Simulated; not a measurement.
# MoH under changes of volume

One of the cells (9.547 Å³/atom); the others are scaled copies at fixed shape and fractional positions:

```
Mo H
1.0
     2.92898    0.00000    0.00000
    -1.46449    2.53657    0.00000
     0.00000    0.00000    5.13978
Mo H
2 2
Direct
  0.00000 0.00000 0.50000
  0.00000 0.00000 0.00000
  0.66667 0.33333 0.75000
  0.33333 0.66667 0.25000
```

The cell comes from a database or a generator and needn't be the stable form of this composition.

- Program: an electronic-structure code
- Functional: PBE
- Potentials or basis: built-in PAW
- Cutoff: 420 eV (not typed: the program's choice for these potentials)
- k mesh: 10 × 10 × 5
- Occupations: fermi-dirac, width 0.05 eV
- Spin: no spin polarisation

```csv
volume (Å³/atom),energy over the lowest point (meV/atom),pressure (GPa)
8.974,12.90,10.5
9.165,3.56,5.4
9.356,0.00,0.9
9.547,1.63,-3.3
9.737,?,?
9.928,18.38,-10.3
10.119,32.58,-13.3
```

Problem. What does the run at 9.737 Å³/atom give?

Solution. Energy over the lowest point 7.91 meV/atom; pressure -7.0 GPa.

Worked out: A Birch-Murnaghan fit of order 3 (a polynomial in V^(-2/3)) to the other rows has its minimum at 9.39 Å³/atom with B0 = V·E''(V) = 210 GPa and B' = 4.4 at fixed shape and positions, which overstates the stiffness. It gives 7.90 meV/atom at 9.737 Å³/atom, against the run's 7.91, and -dE/dV = -7.1 GPa, against -7.0.

Energies are extrapolated to zero smearing.

Run times: 7 timed runs behind this (PBE single point; inputs of 4 atoms) took 0.7 to 0.99 s of wall time each (median 0.96 s), on 2 threads of AMD EPYC 7R43 (Zen 3). Launch command: `dft run input.yaml --threads 2 --pin off --max-ram 5120MiB --backend cpu --events-out ev --progress --plain --runs-dir out`. The hosts were shared, and the program was a development build.
